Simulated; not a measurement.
TiAu: the effect of functional

Crystal: TiAu.

```xyz
2
Lattice="3.1876 0.0000 0.0000 0.0000 3.1876 0.0000 0.0000 0.0000 3.1876" Properties=species:S:1:pos:R:3 pbc="T T T"
Au    0.0000    0.0000    0.0000
Ti    1.5938    1.5938    1.5938
```

Measurements of this composition are mostly on another form, of space group No. 51.

The cell isn't the ideal one: volume scaled by 0.94.

Alike in all runs:

```yaml
Program: an electronic-structure code
Task: single point
Potentials_or_basis: built-in PAW
k_mesh: 8 × 8 × 8
Occupations: fermi-dirac, width 0.05 eV
Spin: no spin polarisation
```

```csv
functional,cutoff,pressure (GPa)
LDA,420 eV (not typed: the program's choice for these potentials),0.1
PBEsol,420 eV (not typed: the program's choice for these potentials),4.8
r2SCAN,500 eV (not typed: the program's choice for these potentials),?
```

**Question.** What does the run with functional r2SCAN give?

**Answer.** Pressure 8.8 GPa.

Caveats: the PAW data sets come from PBE, with cores solved anew for the run's functional, which leaves a small shift of forces and pressure.

Wall time of the runs with 2 atoms in the input: LDA single point, 0.44 s; PBEsol single point, 0.59 s; r2SCAN single point, 0.99 s. They ran on 2 threads of AMD EPYC 9R45 (Zen 5). Each time covers all that its run computed. The hosts were shared with other jobs. The program was a development build.
